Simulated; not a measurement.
## Zr: the effect of functional

Crystal: Zr.

```xyz
1
Lattice="-1.8338 1.8338 1.8338 1.8338 -1.8338 1.8338 1.8338 1.8338 -1.8338" Properties=species:S:1:pos:R:3 pbc="T T T"
Zr    0.0000    0.0000    0.0000
```

This isn't the form of Zr at room conditions, which is hcp.

The cell isn't the ideal one: volume scaled by 1.04.

Alike in all runs:

```yaml
Program: an electronic-structure code
Task: single point
Potentials_or_basis: built-in PAW
k_mesh: 10 × 10 × 10
Occupations: fermi-dirac, width 0.05 eV
Spin: no spin polarisation
```

| functional | cutoff | pressure (GPa) |
| --- | --- | --- |
| LDA | 420 eV (not typed: the program's choice for these potentials) | ? |
| PBEsol | 420 eV (not typed: the program's choice for these potentials) | -9.5 |
| r2SCAN | 500 eV (not typed: the program's choice for these potentials) | -5.6 |

What does the run with functional LDA give?

Pressure -12.1 GPa.

Caveats: the PAW data sets come from PBE, with cores solved anew for the run's functional, which leaves a small shift of forces and pressure.

Wall times: LDA single point, 0.44 s; PBEsol single point, 0.47 s; r2SCAN single point, 1.1 s. They ran on 2 threads of Arm Neoverse V2. This isn't a like-for-like benchmark. The hosts were shared, so the times are rough. The program was a development build.
